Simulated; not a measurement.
Input and command of a plane-wave DFT calculation:

```yaml
crystal:
  lattice:
    - [3.4969713992, 6.056932136, 0.0]
    - [3.4969713992, -6.056932136, 0.0]
    - [0.0, 0.0, -13.7021675325]
  atoms:
    - { symbol: Te, position: [0.164531042, 0.3314799467, 0.8836044536] }
    - { symbol: Te, position: [0.1647420887, 0.8315554346, 0.8835729605] }
    - { symbol: Te, position: [0.6644576443, 0.331274977, 0.8835737193] }
    - { symbol: Te, position: [0.6644386848, 0.8315795525, 0.8835635839] }
    - { symbol: Te, position: [0.3302334346, 0.6629836594, 0.3832001675] }
    - { symbol: Te, position: [0.3302226862, 0.1659625005, 0.3832020219] }
    - { symbol: Te, position: [0.8312227754, 0.6649736619, 0.3856919036] }
    - { symbol: Te, position: [0.8332093812, 0.1659630125, 0.3832019885] }
    - { symbol: Te, position: [0.3302356512, 0.6629916475, 0.118998573] }
    - { symbol: Te, position: [0.3302232436, 0.1659649155, 0.1189969519] }
    - { symbol: Te, position: [0.8312245777, 0.6649720515, 0.1165083558] }
    - { symbol: Te, position: [0.8332073802, 0.1659618664, 0.1189988572] }
    - { symbol: Te, position: [0.1645465877, 0.3314650089, 0.618585382] }
    - { symbol: Te, position: [0.1647699227, 0.8315927058, 0.6186156526] }
    - { symbol: Te, position: [0.6644188342, 0.3312472207, 0.6186139287] }
    - { symbol: Te, position: [0.6644319542, 0.8315871392, 0.6186174295] }
    - { symbol: Re, position: [0.1645579982, 0.3316412264, 0.2510967056], spin: 2.0 }
    - { symbol: Mo, position: [0.161786869, 0.8302562267, 0.2510993472] }
    - { symbol: Mo, position: [0.6659346128, 0.3344082731, 0.2510992885] }
    - { symbol: Mo, position: [0.6659439744, 0.8302555771, 0.2510999181] }
    - { symbol: Mo, position: [0.3311275273, 0.664648028, 0.7510914248] }
    - { symbol: Mo, position: [0.3311325728, 0.1648805272, 0.7511028278] }
    - { symbol: Mo, position: [0.8312102832, 0.6648029521, 0.7510875659] }
    - { symbol: Mo, position: [0.8313628574, 0.1648885423, 0.7510911885] }
  host:
    lattice:
      - [3.4969713992, 0.0, 0.0]
      - [-1.7484856996, 3.028466068, 0.0]
      - [0.0, 0.0, 13.7021675325]
    atoms:
      - { symbol: Te, position: [0.3333333333, 0.6666666667, 0.1173720661] }
      - { symbol: Te, position: [0.6666666667, 0.3333333333, 0.6174164537] }
      - { symbol: Te, position: [0.6666666667, 0.3333333333, 0.8826279339] }
      - { symbol: Te, position: [0.3333333333, 0.6666666667, 0.3825835463] }
      - { symbol: Mo, position: [0.3333333333, 0.6666666667, 0.7500222449] }
      - { symbol: Mo, position: [0.6666666667, 0.3333333333, 0.2499777551] }
total_charge: 1
basis:
  ecutwfc: 420
  xc_grid: 2
kpoints:
  mp_grid: { grid: [3, 3, 2], shift: [0.0, 0.0, 0.5] }
hamiltonian:
  xc: pbe
  dispersion: d3bj
scf:
  occupations: { method: gaussian, width: 0.01 }
output:
  forces: true
  stress: false
  eigenvalues: true
  populations: true
  charged_corrections:
    defect_position: [0.16666667, 0.33333333, 0.24997776]
    epsilon: [[22.4657, 0.0, 0.0], [0.0, 22.4657, 0.0], [0.0, 0.0, 13.2062]]
  write_density: true
  write_potential: true
  elf: true
  volumetric_format: npy
magnetization:
  spin_polarized: true
relax:
  adjacent_minimum: "off"
  f_tol: 0.025
  max_steps: 45
```

```bash
dft run input.yaml --threads 4 --pin off --max-ram 10240MiB --backend cpu --events-out ev --progress --plain --runs-dir out
```

Processor: Intel(R) Xeon(R) 6975P-C (Granite Rapids), 4 threads, on a host shared with other jobs.

How long does it run, and how much memory does it take?

About 2.3 min on 4 threads of Intel(R) Xeon(R) 6975P-C (Granite Rapids) (shared host), peak memory 3.6 GiB. It solves 222 bands at 9 k points (the mesh reduced by symmetry) with about 11367 plane waves, in 19 SCF iterations over 2 ionic steps.
